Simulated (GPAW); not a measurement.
A run of GPAW 26.7.0 is set up as follows.

Contents of run.py:

```python
from ase.filters import FrechetCellFilter
from ase.io import read, write
from ase.optimize import LBFGS
from gpaw import GPAW, PW

atoms = read('Ru.xyz')

calc = GPAW(mode=PW(600),
            xc='PBE',
            kpts={'size': (11, 11, 6), 'gamma': True},
            occupations={'name': 'fermi-dirac', 'width': 0.05},
            nbands=29,
            convergence={'density': 1e-05, 'forces': 0.0001},
            maxiter=150,
            txt='gpaw.txt')
atoms.calc = calc
opt = LBFGS(FrechetCellFilter(atoms), trajectory='relax.traj', logfile='-')
done = opt.run(fmax=0.02, steps=60)
calc.write('gs.gpw')
write('result.traj', atoms)
print('Converged:', done)
print('Cell:', atoms.cell.cellpar().round(4))
print('Volume:', round(atoms.get_volume(), 4))
print(atoms.get_scaled_positions().round(5))
```

Ru.xyz

```xyz
2
Lattice="2.7058000000 0.0000000000 0.0000000000 -1.3529000000 2.3432915376 0.0000000000 0.0000000000 0.0000000000 4.2819000000" Properties=species:S:1:pos:R:3 pbc="T T T"
Ru     1.3529000001      0.7810971791      3.2114250000
Ru    -0.0000000001      1.5621943585      1.0704750000
```

Potentials or basis: GPAW PAW data sets (gpaw-data 1.2.1), pw.

Launch:

```sh
$ OMP_NUM_THREADS=1 python run.py
```

Question: Predict the relaxed volume.

Answer: 13.73 Å³/atom.

Question: What does it give for the band gap on the k mesh?

Answer: None (metal or under the smearing width).

Question: What does it give for the relaxed cell?

Answer: a = 2.716 Å, b = 2.716 Å, c = 4.298 Å, α = 90.00°, β = 90.00°, γ = 120.00°.

Question: Predict the space group after relaxing (to 0.05 Å).

Answer: P6_3/mmc (No. 194).

Stress tensor (GPa, compression positive):
```
 0.08  0.00  0.00
 0.00  0.08  0.00
 0.00  0.00 -0.09
```

Caveat: the real-space grid changes only in steps as the cell moves. Zero-point motion and thermal expansion aren't in these numbers.

Time and hardware: the PBE cell relaxation behind this (2 atoms in its input) needed 94 s of wall time on one thread of Arm Neoverse V1. The host was shared, so the time is rough.
